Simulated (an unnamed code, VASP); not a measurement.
# Ga2O3 (R-3c): VASP beside the unnamed code, part 3 of 3

One calculation is typed for both programs; each brings its own data sets. How far apart do they land? Of the first pair: The cell is taken from a series of runs on this material, whose earlier steps may have relaxed, scaled, displaced or heated it; both programs get it as it stands.

VASP 6.6.1 and the unnamed code.

So far. Step 5 (VASP: single point, PBEsol, pair 2): The run ends at a pressure of 0.73 GPa, with forces up to 0.028 eV/Å.

## (8) the unnamed code: relaxation, PBEsol

Level of this step: the unnamed code beside VASP: Kohn-Sham DFT, plane waves, PBEsol (unnamed code).

This run makes the geometry at which the two programs are then compared. This pair takes another cell of the material, with 80 atoms against 10 for the pair before.

The structure compared here is the end of the unnamed-code relaxation.

input.yaml reads:

```yaml
crystal:
  lattice:
    - [5.0004939056, 2.8870365358, 8.9651023865]
    - [-5.0004939056, 2.8870365358, 8.9651023865]
    - [0.0, -5.7740729716, 8.9651024187]
  atoms:
    - { symbol: Ga, position: [0.4278564282, 0.4278564282, 0.4278564282] }
    - { symbol: Ga, position: [0.3221435718, 0.3221435718, 0.3221435718] }
    - { symbol: Ga, position: [0.0721435718, 0.0721435718, 0.0721435718] }
    - { symbol: Ga, position: [0.1778564282, 0.1778564282, 0.1778564282] }
    - { symbol: O, position: [0.375, 0.2235983088, 0.0264016912] }
    - { symbol: O, position: [0.2235983088, 0.0264016912, 0.375] }
    - { symbol: O, position: [0.0264016912, 0.375, 0.2235983088] }
    - { symbol: O, position: [0.125, 0.2764016913, 0.4735983088] }
    - { symbol: O, position: [0.4735983088, 0.125, 0.2764016913] }
    - { symbol: O, position: [0.2764016913, 0.4735983088, 0.125] }
    - { symbol: Ga, position: [0.4278564282, 0.4278564282, 0.9278564282] }
    - { symbol: Ga, position: [0.3221435718, 0.3221435718, 0.8221435718] }
    - { symbol: Ga, position: [0.0721435718, 0.0721435718, 0.5721435718] }
    - { symbol: Ga, position: [0.1778564282, 0.1778564282, 0.6778564282] }
    - { symbol: O, position: [0.375, 0.2235983088, 0.5264016912] }
    - { symbol: O, position: [0.2235983088, 0.0264016912, 0.875] }
    - { symbol: O, position: [0.0264016912, 0.375, 0.7235983088] }
    - { symbol: O, position: [0.125, 0.2764016913, 0.9735983088] }
    - { symbol: O, position: [0.4735983088, 0.125, 0.7764016912] }
    - { symbol: O, position: [0.2764016913, 0.4735983088, 0.625] }
    - { symbol: Ga, position: [0.4278564282, 0.9278564282, 0.4278564282] }
    - { symbol: Ga, position: [0.3221435718, 0.8221435718, 0.3221435718] }
    - { symbol: Ga, position: [0.0721435718, 0.5721435718, 0.0721435718] }
    - { symbol: Ga, position: [0.1778564282, 0.6778564282, 0.1778564282] }
    - { symbol: O, position: [0.375, 0.7235983088, 0.0264016912] }
    - { symbol: O, position: [0.2235983088, 0.5264016912, 0.375] }
    - { symbol: O, position: [0.0264016912, 0.875, 0.2235983088] }
    - { symbol: O, position: [0.125, 0.7764016912, 0.4735983088] }
    - { symbol: O, position: [0.4735983088, 0.625, 0.2764016913] }
    - { symbol: O, position: [0.2764016913, 0.9735983088, 0.125] }
    - { symbol: Ga, position: [0.4278564282, 0.9278564282, 0.9278564282] }
    - { symbol: Ga, position: [0.3221435718, 0.8221435718, 0.8221435718] }
    - { symbol: Ga, position: [0.0721435718, 0.5721435718, 0.5721435718] }
    - { symbol: Ga, position: [0.1778564282, 0.6778564282, 0.6778564282] }
    - { symbol: O, position: [0.375, 0.7235983088, 0.5264016912] }
    - { symbol: O, position: [0.2235983088, 0.5264016912, 0.875] }
    - { symbol: O, position: [0.0264016912, 0.875, 0.7235983088] }
    - { symbol: O, position: [0.125, 0.7764016912, 0.9735983088] }
    - { symbol: O, position: [0.4735983088, 0.625, 0.7764016912] }
    - { symbol: O, position: [0.2764016913, 0.9735983088, 0.625] }
    - { symbol: Ga, position: [0.9278564282, 0.4278564282, 0.4278564282] }
    - { symbol: Ga, position: [0.8221435718, 0.3221435718, 0.3221435718] }
    - { symbol: Ga, position: [0.5721435718, 0.0721435718, 0.0721435718] }
    - { symbol: Ga, position: [0.6778564282, 0.1778564282, 0.1778564282] }
    - { symbol: O, position: [0.875, 0.2235983088, 0.0264016912] }
    - { symbol: O, position: [0.7235983088, 0.0264016912, 0.375] }
    - { symbol: O, position: [0.5264016912, 0.375, 0.2235983088] }
    - { symbol: O, position: [0.625, 0.2764016913, 0.4735983088] }
    - { symbol: O, position: [0.9735983088, 0.125, 0.2764016913] }
    - { symbol: O, position: [0.7764016912, 0.4735983088, 0.125] }
    - { symbol: Ga, position: [0.9278564282, 0.4278564282, 0.9278564282] }
    - { symbol: Ga, position: [0.8221435718, 0.3221435718, 0.8221435718] }
    - { symbol: Ga, position: [0.5721435718, 0.0721435718, 0.5721435718] }
    - { symbol: Ga, position: [0.6778564282, 0.1778564282, 0.6778564282] }
    - { symbol: O, position: [0.875, 0.2235983088, 0.5264016912] }
    - { symbol: O, position: [0.7235983088, 0.0264016912, 0.875] }
    - { symbol: O, position: [0.5264016912, 0.375, 0.7235983088] }
    - { symbol: O, position: [0.625, 0.2764016913, 0.9735983088] }
    - { symbol: O, position: [0.9735983088, 0.125, 0.7764016912] }
    - { symbol: O, position: [0.7764016912, 0.4735983088, 0.625] }
    - { symbol: Ga, position: [0.9278564282, 0.9278564282, 0.4278564282] }
    - { symbol: Ga, position: [0.8221435718, 0.8221435718, 0.3221435718] }
    - { symbol: Ga, position: [0.5721435718, 0.5721435718, 0.0721435718] }
    - { symbol: Ga, position: [0.6778564282, 0.6778564282, 0.1778564282] }
    - { symbol: O, position: [0.875, 0.7235983088, 0.0264016912] }
    - { symbol: O, position: [0.7235983088, 0.5264016912, 0.375] }
    - { symbol: O, position: [0.5264016912, 0.875, 0.2235983088] }
    - { symbol: O, position: [0.625, 0.7764016912, 0.4735983088] }
    - { symbol: O, position: [0.9735983088, 0.625, 0.2764016913] }
    - { symbol: O, position: [0.7764016912, 0.9735983088, 0.125] }
    - { symbol: Ga, position: [0.9278564282, 0.9278564282, 0.9278564282] }
    - { symbol: Ga, position: [0.8221435718, 0.8221435718, 0.8221435718] }
    - { symbol: Ga, position: [0.5721435718, 0.5721435718, 0.5721435718] }
    - { symbol: Ga, position: [0.6778564282, 0.6778564282, 0.6778564282] }
    - { symbol: O, position: [0.875, 0.7235983088, 0.5264016912] }
    - { symbol: O, position: [0.7235983088, 0.5264016912, 0.875] }
    - { symbol: O, position: [0.5264016912, 0.875, 0.7235983088] }
    - { symbol: O, position: [0.625, 0.7764016912, 0.9735983088] }
    - { symbol: O, position: [0.9735983088, 0.625, 0.7764016912] }
    - { symbol: O, position: [0.7764016912, 0.9735983088, 0.625] }
basis:
  ecutwfc: 420
  xc_grid: 2
hamiltonian:
  xc: pbesol
kpoints:
  mp_grid: { grid: [1, 1, 1], shift: [0.25, 0.25, 0.25] }
scf:
  occupations: { method: fermi_dirac, width: 0.01 }
  max_iter: 80
output:
  forces: true
relax:
  f_tol: 0.01
  max_steps: 60
  escape_saddle: false
checkpoint:
  write: "../pristine.symmetric.run"
  compress: false
  write_wavefunctions: false
  write_every: 100000
```

Started as:

```bash
$ dft run input.yaml --threads 8 --pin off --max-ram 22609MiB --backend cpu --events-out ev --progress --plain --runs-dir out
```

Numbers of over 12 decimals in the logs are rounded to 6 here.

The log of the run:

```text
[...]
Crystal: 80 atoms, lattice volume = 776.554 Å³
Basis set: ecut = 420 eV, 15215 PW (Γ), exchange–correlation on 144×144×144 points (8 copies of the dense FFT grid, shifted against one another)
Bands: 432, of which v1, the nominal top of the filled ones, is band 352 counted from 1 (351 counted from 0)
Symmetry: 96 space group operations
[...]
k-points: 1
[...]
SCF iter   1: F=—  HF=-146733.898923 eV  |F-HF|=—  |Δ(HF+E_count)|=         —  Δρ=1.66e-2  dr2=1.60e0  ethr=1.77e-3  ⟨swp⟩=6.0  Hψ=1611  notcnv=0
[...]
- { symbol: O, position: [0.375, 0.223455, 0.526545] }
    - { symbol: O, position: [0.223455, 0.026545, 0.875000] }
[...]
- { symbol: Ga, position: [0.927819, 0.927819, 0.927819] }
    - { symbol: Ga, position: [0.822181, 0.822181, 0.822181] }
    - { symbol: Ga, position: [0.572181, 0.572181, 0.572181] }
    - { symbol: Ga, position: [0.677819, 0.677819, 0.677819] }
[...]
- { symbol: O, position: [0.526545, 0.875000, 0.723455] }
    - { symbol: O, position: [0.625, 0.776545, 0.973455] }
    - { symbol: O, position: [0.973455, 0.625, 0.776545] }
    - { symbol: O, position: [0.776545, 0.973455, 0.625000] }
```

Run time: 12 s. Hardware: 8 threads of Arm Neoverse V2, shared host; peak memory 2 GiB.

## (9) VASP: single point, PBEsol, pair 3

The same cell, functional, mesh and smearing now go to VASP, with its own data sets.

INCAR reads:

```
SYSTEM = Ga2O3
PREC = Accurate
ENCUT = 520
EDIFF = 1E-06
NELM = 120
ISMEAR = -1
SIGMA = 0.01
LREAL = Auto
ALGO = Normal
GGA = PS
NBANDS = 408
LORBIT = 11
LWAVE = .FALSE.
LCHARG = .FALSE.
ISIF = 2
ISYM = 2
LASPH = .TRUE.
GGA_COMPAT = .FALSE.
EFERMI = MIDGAP
NCORE = 2
```

POSCAR reads:

```
Ga2O3
1.0
    5.0004939056      2.8870365358      8.9651023865
   -5.0004939056      2.8870365358      8.9651023865
    0.0000000000     -5.7740729716      8.9651024187
Ga O
32 48
Direct
    0.4278189382      0.4278189382      0.4278189382
    0.3221810618      0.3221810618      0.3221810618
    0.0721810618      0.0721810618      0.0721810618
    0.1778189382      0.1778189382      0.1778189382
    0.4278189382      0.4278189382      0.9278189382
    0.3221810618      0.3221810618      0.8221810618
    0.0721810618      0.0721810618      0.5721810618
    0.1778189382      0.1778189382      0.6778189382
    0.4278189382      0.9278189382      0.4278189382
    0.3221810618      0.8221810618      0.3221810618
    0.0721810618      0.5721810618      0.0721810618
    0.1778189382      0.6778189382      0.1778189382
    0.4278189382      0.9278189382      0.9278189382
    0.3221810618      0.8221810618      0.8221810618
    0.0721810618      0.5721810618      0.5721810618
    0.1778189382      0.6778189382      0.6778189382
    0.9278189382      0.4278189382      0.4278189382
    0.8221810618      0.3221810618      0.3221810618
    0.5721810618      0.0721810618      0.0721810618
    0.6778189382      0.1778189382      0.1778189382
    0.9278189382      0.4278189382      0.9278189382
    0.8221810618      0.3221810618      0.8221810618
    0.5721810618      0.0721810618      0.5721810618
    0.6778189382      0.1778189382      0.6778189382
    0.9278189382      0.9278189382      0.4278189382
    0.8221810618      0.8221810618      0.3221810618
    0.5721810618      0.5721810618      0.0721810618
    0.6778189382      0.6778189382      0.1778189382
    0.9278189382      0.9278189382      0.9278189382
    0.8221810618      0.8221810618      0.8221810618
    0.5721810618      0.5721810618      0.5721810618
    0.6778189382      0.6778189382      0.6778189382
    0.3750000000      0.2234546885      0.0265453115
    0.2234546885      0.0265453115      0.3750000000
    0.0265453115      0.3750000000      0.2234546885
    0.1250000000      0.2765453115      0.4734546885
    0.4734546885      0.1250000000      0.2765453115
    0.2765453115      0.4734546885      0.1250000000
    0.3750000000      0.2234546885      0.5265453115
    0.2234546885      0.0265453115      0.8750000000
    0.0265453115      0.3750000000      0.7234546885
    0.1250000000      0.2765453115      0.9734546885
    0.4734546885      0.1250000000      0.7765453115
    0.2765453115      0.4734546885      0.6250000000
    0.3750000000      0.7234546885      0.0265453115
    0.2234546885      0.5265453115      0.3750000000
    0.0265453115      0.8750000000      0.2234546885
    0.1250000000      0.7765453115      0.4734546885
    0.4734546885      0.6250000000      0.2765453115
    0.2765453115      0.9734546885      0.1250000000
    0.3750000000      0.7234546885      0.5265453115
    0.2234546885      0.5265453115      0.8750000000
    0.0265453115      0.8750000000      0.7234546885
    0.1250000000      0.7765453115      0.9734546885
    0.4734546885      0.6250000000      0.7765453115
    0.2765453115      0.9734546885      0.6250000000
    0.8750000000      0.2234546885      0.0265453115
    0.7234546885      0.0265453115      0.3750000000
    0.5265453115      0.3750000000      0.2234546885
    0.6250000000      0.2765453115      0.4734546885
    0.9734546885      0.1250000000      0.2765453115
    0.7765453115      0.4734546885      0.1250000000
    0.8750000000      0.2234546885      0.5265453115
    0.7234546885      0.0265453115      0.8750000000
    0.5265453115      0.3750000000      0.7234546885
    0.6250000000      0.2765453115      0.9734546885
    0.9734546885      0.1250000000      0.7765453115
    0.7765453115      0.4734546885      0.6250000000
    0.8750000000      0.7234546885      0.0265453115
    0.7234546885      0.5265453115      0.3750000000
    0.5265453115      0.8750000000      0.2234546885
    0.6250000000      0.7765453115      0.4734546885
    0.9734546885      0.6250000000      0.2765453115
    0.7765453115      0.9734546885      0.1250000000
    0.8750000000      0.7234546885      0.5265453115
    0.7234546885      0.5265453115      0.8750000000
    0.5265453115      0.8750000000      0.7234546885
    0.6250000000      0.7765453115      0.9734546885
    0.9734546885      0.6250000000      0.7765453115
    0.7765453115      0.9734546885      0.6250000000
```

KPOINTS reads:

```
Points of the shifted mesh
1
Reciprocal
 0.2500000000  0.2500000000  0.2500000000 1
```

Potentials, in the order of the species: Ga_d and O (PBE family, release 64).

Started as:

```bash
$ mpirun -np 8 vasp_std
```

The log of the run:

```text
[banner, memory and clock lines left out]
running    8 mpi-ranks, on    1 nodes
[...]
[... a notice as in an earlier step ...]

 LDA part: xc-table for (Slater+PW92), standard interpolation
 POSCAR, INCAR and KPOINTS ok, starting setup
[...]
entering main loop
       N       E                     dE             d eps       ncg     rms          rms(c)
DAV:   1     0.163091812029E+05    0.16309E+05   -0.23312E+05   816   0.326E+03
DAV:   2     0.368182806164E+04   -0.12627E+05   -0.11948E+05   816   0.971E+02
DAV:   3    -0.348116544653E+02   -0.37166E+04   -0.35219E+04  1024   0.361E+02
DAV:   4    -0.528647346490E+03   -0.49384E+03   -0.48373E+03   960   0.138E+02
[...]
DAV:  15    -0.509883125555E+03    0.15139E-04   -0.27885E-05  1184   0.184E-02    0.170E-02
DAV:  16    -0.509883121294E+03    0.42612E-05   -0.13428E-05  1120   0.937E-03    0.710E-03
DAV:  17    -0.509883121501E+03   -0.20783E-06   -0.30910E-06   664   0.951E-03
   1 F= -.50988312E+03 E0= -.50988312E+03  d E =0.000000E+00
```

Hardware: 8 MPI ranks of Intel Xeon Platinum 8259CL at 2.50GHz (Skylake/Cascade Lake), shared host.

Parts of OUTCAR (step 9):

```text
  FREE ENERGIE OF THE ION-ELECTRON SYSTEM (eV)
  ---------------------------------------------------
  free  energy   TOTEN  =      -509.8831215014 eV

  energy  without entropy=     -509.8831215014  energy(sigma->0) =     -509.88312150
```

The run ends at a pressure of 0.50 GPa, with forces up to 0.042 eV/Å.

## (10) Comparison

What differs besides the data sets and the points named for the pairs above, as far as they apply: the cutoff is 420 eV in the unnamed code and 520 eV in VASP (PREC = Accurate, projectors in real space). Total energies have different zeros and are not compared.

Both answers:

```
              quantity  unnamed  VASP  difference
gap on the k mesh (eV)   3.325  3.330      -0.005
```

The largest component of a force difference here is 33 meV/Å. A gap on the mesh is an upper bound, since the band edges may lie between its points.

## (11) Summary of results

```json
{"r.m.s. force difference (single point, PBEsol, pair 1)": "12 meV/Å", "difference in gap on the k mesh (single point, PBEsol, pair 2)": "-0.0056 eV", "r.m.s. force difference (single point, PBEsol, pair 3)": "13 meV/Å"}
```

The r.m.s. force difference is 13 meV/Å (single point, PBEsol, pair 3), beyond the 12 meV/Å picked in this series as the mark of a large difference. What causes the difference of the single point, PBEsol, pair 1 pair stays open here. What causes the difference of the single point, PBEsol, pair 3 pair stays open here. 3 further pairs of this series are not shown here. How closely two codes agree says nothing of how well the functional describes the real material.

[Lines on the potential files, build, host, timing and source positions are cut from VASP's logs without a mark.]

[Logs are printed without paths, hosts, clocks, repeated set-up lines and the standing remarks that a program may print on its own settings, such as how far it seeks lower states.]

[Hosts, paths, dates, database ids (printed as entryN), source tags and the programs' standing remarks are cut or masked in the printed files.]

[VASP runs that did not converge can be left out without a line of their own.]
